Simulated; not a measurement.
LuF3 (P-3m1) from a database structure, relaxed with r2SCAN: it is trigonal, P-3m1 (No. 164); conventional cell a = 3.866 Å, c = 4.268 Å, 13.81 Å³ an atom. Lu is surrounded by 8 F at 2.13–2.28 Å; F is surrounded by 3 Lu at 2.28 Å; F is surrounded by 2 Lu at 2.13 Å. The primitive cell holds 4 atoms in 55.24 Å³. Calculated for a static, non-magnetic cell.

Computed values: HSE06 (6×6×4) gives a least gap of 9.43 eV and a least direct gap of 9.63 eV. r2SCAN's ε∞ is 2.34. PBEsol's static dielectric constant, on its own cell and averaged over directions, is 11.2.

**What is the density?** The cell holds 1 Lu, 3 F: M = 1×174.967 + 3×18.998 = 231.96 u in V = 55.24 Å³. ρ = 1.66054 × M/V = 1.66054 × 231.96/55.24 = 6.973 g/cm³, for the static r2SCAN lattice.

**At what wavelength does absorption set in by HSE06, excitons left aside?** λ = 1239.84 eV nm/E: 131 nm for the least gap, where it needs phonons and is weak, and 129 nm for direct transitions. That lies in the ultraviolet, so by this gap the crystal is transparent to visible light.

**What refractive index and reflectivity at normal incidence follow, below the gap and above the phonons?** n = √2.34 = 1.530; R = ((n − 1)/(n + 1))² = (0.530/2.530)² = 4.4 % a face.

**As a gate dielectric 2 nm thick, what equivalent oxide thickness and capacitance would it have, with 3.9 for amorphous SiO₂?** EOT = t × 3.9/κ = 2 × 3.9/11.2 = 0.70 nm; C/A = ε₀κ/t = 8.854 × 11.2/2 = 49.6 fF/µm². This takes the ideal crystal's mean κ, without interface layers; the tensor is anisotropic (6.6, 13.6, 13.6), so an oriented film differs.

Spin-orbit coupling is left out.

The meshes of the hybrids are coarse, so their gaps aren't converged to the digits shown.

Cost: 8 timed runs behind this needed 7 to 77 s of wall time each (median 40 s), on 2 threads of Arm Neoverse V2. For example: PBE band structure (4 atoms), 7 s; PBEsol relaxation (4 atoms), 31 s; PBE relaxation (4 atoms), 37 s; r2SCAN relaxation (4 atoms), 42 s; PBEsol phonon run, 55 s; HSE06 single point (4 atoms), 77 s. The times give a sense of scale, and aren't a controlled comparison. The hosts were shared, so the times are rough. The program was a development build.
